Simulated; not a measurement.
## Charge transition levels of the Te on the Si site in Si, term by term

Computed with DFT PBE, scalar-relativistic, plane waves, PAW. (420 eV cutoff, 2×2×2 k-mesh, shifted by half a step, Gaussian smearing of 0.01 eV, collinear spin in charge +1 alone)

Host crystal, relaxed:

```
Si
1.0
     0.00000    2.73505    2.73505
     2.73505    0.00000    2.73505
     2.73505    2.73505    0.00000
Si
2
Direct
  0.75000 0.75000 0.75000
  0.50000 0.50000 0.50000
```

The Te on the Si site was set at (0.750, 0.750, 0.750) of the host cell, in a supercell of 32 sites (655 Å³), relaxed at fixed cell in each charge q, from a start with the atoms near it displaced at random. The host's Kohn–Sham gap is 0.61 eV and its static dielectric constant 13.0 (mean). For each charge: the supercell's free energy over the neutral one with q electrons exchanged at the valence band top, F(q) − F(0) + qE_v; the image-charge term; and the term that aligns the potential far from the defect with the host's.

Spin-orbit coupling is left out, which matters for the bands and energies of heavy elements.

| q | F(q) − F(0) + qE_v (eV) | image charge (eV) | alignment (eV) |
| --- | --- | --- | --- |
| +2 | -1.776 | 0.738 | 0.712 |
| +1 | -0.938 | 0.184 | 0.420 |
| 0 | 0.000 | 0.000 | 0.000 |

Add the terms and find the levels between neighbouring charges, ε(q/q′) = [A(q′) − A(q)]/(q − q′), with and without the two corrections.

A(q): -0.326 eV for +2, -0.334 eV for +1, 0.000 eV for 0.
```
  level corrected (eV over E_v) uncorrected (eV)
(+2/+1)                    -0.01              0.84
 (+1/0)                     0.33              0.94
```

As a check, a point charge in a simple cubic cell of this volume has q²αe²/(2εL) = 0.181 q² eV (e² = 14.40 eV Å, α = 2.837, L = 8.68 Å); the shape of the real cell can change it somewhat. The term grows as q², so it pushes donor levels down and acceptor levels up. The program doubts the alignment for q = +2, +1, so levels beside it are uncertain by about that term.

Which of these charges is lowest with the Fermi level at the valence band top, at mid-gap and at the conduction band bottom?

The line A(q) + qE_F that lies lowest gives the charge: +1 at E_F = 0.00 eV, +1 at E_F = 0.30 eV, 0 at E_F = 0.61 eV. (+2/+1) falls outside this Kohn–Sham gap, so the change of charge isn't reached within it; the real gap is usually wider and may hold a localised level, while a level that comes from a carrier in the host's bands only marks the band edge and moves with it. In charge +1 the cell has partly filled levels, from a carrier spread over the host's bands, a defect level that the small cell broadens into a band, or a degenerate defect level, so the levels beside it are doubtful. Without the alignment that the program doubts, the level (+2/+1) would lie at 0.28 eV, inside the gap, so these runs don't decide whether the defect changes charge there. Without the alignment that the program doubts, the level (+1/0) would lie at 0.75 eV, outside the gap, so these runs don't decide whether the defect changes charge there. Charges beyond those computed could lie lower near the band edges.

The neutral defect forms at 1.64 eV with atoms taken from and returned to the elements. What are the formation energies at those three Fermi levels, and what share of sites would hold the defect at 1200 K with E_F at mid-gap, if the host still stood at that temperature?

E_f = E_f(0) + A(q) + qE_F = 1.31, 1.62, 1.64 eV. In the dilute limit the share is exp(−E_f/k_BT) = exp(−1.615/0.1034) = 1.6×10⁻⁷, leaving out degeneracy and vibrational entropy. Both elements stand at their elemental potentials, a limit that the host or competing compounds often put out of reach. The small cell and the narrow Kohn–Sham gap leave errors of tenths of an eV or more, which change the share by orders of magnitude.

Cost: 4 runs of about 15 core-minutes in all, on Intel Xeon Processor @ 2.10GHz (Emerald Rapids) (shared hosts).